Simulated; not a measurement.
# How TlBr answers to pressure

```
CELL_PARAMETERS angstrom
0.00000 3.34204 3.34204
3.34204 0.00000 3.34204
3.34204 3.34204 0.00000
ATOMIC_POSITIONS crystal
Tl 0.00000 0.00000 0.00000
Br 0.50000 0.50000 0.50000
```

Conventional cell: a = 6.684 Å, b = 6.684 Å, c = 6.684 Å, α = 90.00°, β = 90.00°, γ = 90.00°. Tl (atom 1) is surrounded by 6 Br at 3.34 Å. Around Br (atom 2) lie 6 Tl at 3.34 Å.

The cell is the one relaxed in the Materials Project (mp-568560), not relaxed further here; entries there can be hypothetical.

No spin–orbit coupling, which matters for the heavy atoms here.

Theory: DFT, r2SCAN, all-electron LAPW, scalar-relativistic.

Settings: a Γ-centred 6×6×6 k mesh, Fermi–Dirac smearing of 0.02 eV, basis error target 1 meV/atom, no spin polarisation.

The cell is scaled evenly with fractional coordinates held. Semilocal gaps are too small, but their slopes carry over better.

```json
{"V/V(cell)": "0.9405", "P (GPa)": "1.39", "gap on the k mesh (eV)": "2.273"}
{"V/V(cell)": "0.9800", "P (GPa)": "0.42", "gap on the k mesh (eV)": "2.436"}
{"V/V(cell)": "1.0000", "P (GPa)": "0.00", "gap on the k mesh (eV)": "2.510"}
{"V/V(cell)": "1.0200", "P (GPa)": "-0.36", "gap on the k mesh (eV)": "2.579"}
```

(1) From the rows at 0.9800 and 1.0200, what is the bulk modulus at the cell's volume?

(2) What are the gap's volume deformation potential and pressure coefficient?

(3) Predict the row at V/V(cell) = 1.0600. How far is a linear estimate of P off?

## Answers

(1) B = −ΔP/Δln V = −[(-0.36) − (0.42)]/0.04001 = 19.5 GPa.

(2) dEg/dln V = (2.579 − 2.436)/0.04001 = 3.57 eV, and dEg/dP = −(dEg/dln V)/B = -183 meV/GPa: pressure narrows the gap.

(3) P = -0.97 GPa, gap 2.703 eV. The linear estimate P(cell) − B ln(V/V(cell)) = -1.14 GPa misses by 0.17 GPa, since the modulus falls on expansion.

Cost: 5 timed runs behind this (inputs of 2 atoms) took 7.4 to 20 s of wall time each (median 8.4 s), on one thread (processor not recorded). The program was a development build.
